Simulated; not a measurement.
The calculation used DFT PBE, scalar-relativistic, plane waves, PAW. Settings: cutoff 420 eV, Γ-centred meshes no coarser than 0.19 Å⁻¹ for metals and 0.3 Å⁻¹ for insulators (2π included), Gaussian smearing.

Temperature and zero-point effects are left out. The comparison covers the computed candidates alone. Weakly bound directions are ill-defined at this level, which has no dispersion term (GeS2 P4_2/nmc). No run is spin-polarised.

(1) Which of these relaxed structures of GeS2 is the lowest in energy?
A.

```cif
data_structure
_symmetry_space_group_name_H-M 'Fdd2'
_symmetry_Int_Tables_number 43
_cell_length_a 11.0630
_cell_length_b 23.0389
_cell_length_c 8.3872
_cell_angle_alpha 90.000
_cell_angle_beta 90.000
_cell_angle_gamma 90.000
_cell_volume 2137.73
loop_
_atom_site_label
_atom_site_type_symbol
_atom_site_symmetry_multiplicity
_atom_site_Wyckoff_symbol
_atom_site_fract_x
_atom_site_fract_y
_atom_site_fract_z
_atom_site_occupancy
Ge1 Ge 16 b 0.63954 0.36321 0.74340 1
Ge2 Ge 8 a 0.00000 0.00000 0.76083 1
S1 S 16 b 0.33599 0.47528 0.90490 1
S2 S 16 b 0.09090 0.37190 0.50316 1
S3 S 16 b 0.20537 0.17830 0.83755 1
```

B.

```cif
data_structure
_symmetry_space_group_name_H-M 'I-42d'
_symmetry_Int_Tables_number 122
_cell_length_a 5.7927
_cell_length_b 5.7927
_cell_length_c 9.1091
_cell_angle_alpha 90.000
_cell_angle_beta 90.000
_cell_angle_gamma 90.000
_cell_volume 305.66
loop_
_atom_site_label
_atom_site_type_symbol
_atom_site_symmetry_multiplicity
_atom_site_Wyckoff_symbol
_atom_site_fract_x
_atom_site_fract_y
_atom_site_fract_z
_atom_site_occupancy
Ge1 Ge 4 a 0.00000 0.00000 0.00000 1
S1 S 8 d 0.22389 0.25000 0.12500 1
```

C.

```cif
data_structure
_symmetry_space_group_name_H-M 'P4_2/nmc:1'
_symmetry_Int_Tables_number 137
_cell_length_a 3.5161
_cell_length_b 3.5161
_cell_length_c 12.9871
_cell_angle_alpha 90.000
_cell_angle_beta 90.000
_cell_angle_gamma 90.000
_cell_volume 160.56
loop_
_atom_site_label
_atom_site_type_symbol
_atom_site_symmetry_multiplicity
_atom_site_Wyckoff_symbol
_atom_site_fract_x
_atom_site_fract_y
_atom_site_fract_z
_atom_site_occupancy
Ge1 Ge 2 b 0.00000 0.00000 0.50000 1
S1 S 4 d 0.00000 0.50000 0.89039 1
```

## Answers

(1) A. The Fdd2 (No. 43) one; the nearest of the others lies 18 meV/atom higher.

Time and hardware: 5 of the runs behind this (PBE cell relaxation; inputs of 2 to 36 atoms) took 28 s to 4.5 min of wall time each (median 36 s), on 1 to 4 threads of various Arm Neoverse processors (where recorded). Launch command of the longest: `dft run input.yaml --threads 4 --pin off --max-ram 10240MiB --backend cpu --events-out ev --progress --plain --runs-dir out`. Some hosts were shared with other jobs. The program was a development build.
